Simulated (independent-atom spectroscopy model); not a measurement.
# Ion backscattering of FeCl₃

Material: FeCl₃, density 2.924 g/cm³ (from a cell in the Crystallography Open Database). Simulated ion backscattering from a thin film (Rutherford cross sections with L'Ecuyer screening, mean atomic weights, no energy loss or resonances); ideal resolution, and atoms about as light as the ion give no peak.

Conditions: 2 MeV ⁴He ions, scattering angle 150°.

| energy (keV) | assignment | relative intensity | kinematic factor | cross section (b/sr) |
| --- | --- | --- | --- | --- |
| 1310 | Cl | 100.0 | 0.6549 | 0.420 |
| 1530 | Fe | 78.9 | 0.7649 | 0.993 |

Q: How do the shares of the listed intensity compare with the atomic fractions?

A: Cl: 55.9 % of the intensity, 75.0 % of the atoms; Fe: 44.1 % of the intensity, 25.0 % of the atoms. The Rutherford cross section grows roughly as Z².
